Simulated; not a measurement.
A run on LiBH4

```yaml
crystal:
  lattice:
    - [6.4494, 0.0, 0.0]
    - [0.0, 2.6535, 2.64595]
    - [0.0, -2.6535, 2.64595]
  atoms:
    - { symbol: Li, position: [0.0, -0.0016577498, -0.0016577498] }
    - { symbol: Li, position: [0.5, -0.0016577498, -0.0016577498] }
    - { symbol: B, position: [0.25, 0.4844267807, 0.0174256248] }
    - { symbol: B, position: [0.75, 0.0174256248, 0.4844267807] }
    - { symbol: H, position: [0.25, 0.7537713704, 0.1955867724] }
    - { symbol: H, position: [0.75, 0.1955867724, 0.7537713704] }
    - { symbol: H, position: [0.0966116559, 0.4714515072, 0.8255564777] }
    - { symbol: H, position: [0.9033883441, 0.8255564777, 0.4714515072] }
    - { symbol: H, position: [0.4033883441, 0.4714515072, 0.8255564777] }
    - { symbol: H, position: [0.5966116559, 0.8255564777, 0.4714515072] }
    - { symbol: H, position: [0.25, 0.2507637377, 0.2397252439] }
    - { symbol: H, position: [0.75, 0.2397252439, 0.2507637377] }
kpoints:
  mp_grid: { grid: [5, 7, 7] }
scf:
  Occupations: { method: fermi_dirac, width: 0.02 }
  max_iter: 80
hamiltonian:
  xc: pbe
  pseudopotentials: { kind: paw }
output:
  forces: true
  stress: true
  populations: true
  efg:
    quadrupole_moments_barn: { Li: -0.0401, B: 0.04059, H: 0.00285783 }
    contact_densities: true
```

```sh
dft run input.yaml --threads 1 --pin off --max-ram 2560MiB --backend cpu --events-out ev --progress --plain --runs-dir out
```

(1) Does this calculation finish, and if not, why?

## Answers

(1) The program refused the input. The input holds a misspelt key. The program says:

```
Error: YAML parse error: error: line 22 column 3: unknown field `Occupations`, expected one of max_iter, algorithm, n_extra_bands, self_checks, convergence, lower_state_search, omitted_lower_state_checks, lower_solution_reach, mixing, occupations, eigensolver, initial_density, exx
  --> <input>:22:3
   |
20 |   mp_grid: { grid: [5, 7, 7] }
21 | scf:
22 |   Occupations: { method: fermi_dirac, width: 0.02 }
   |   ^ unknown field `Occupations`, expected one of max_iter, algorithm, n_extra_bands, self_checks, convergence, lower_state_search, omitted_lower_state_checks, lower_solution_reach, mixing, occupations, eigensolver, initial_density, exx
23 |   max_iter: 80
24 | hamiltonian:
   |
```

Against a sound input the change was `scf.occupations`: occupations → Occupations; `scf.max_iter`: not typed → 80.

With the sound settings the run converges and gives V_zz (10²¹ V/m²) Li -0.035 (η 0.16), B 0.25 (η 0.71), H5 1.83 (η 0.12), H7 1.70 (η 0.14), H11 1.82 (η 0.07); a site carries the number of its first atom in the input. These hold for the positions as typed, which a relaxation reached. The lattice is static: at room temperature BH₄ may turn and average the couplings of its hydrogen.
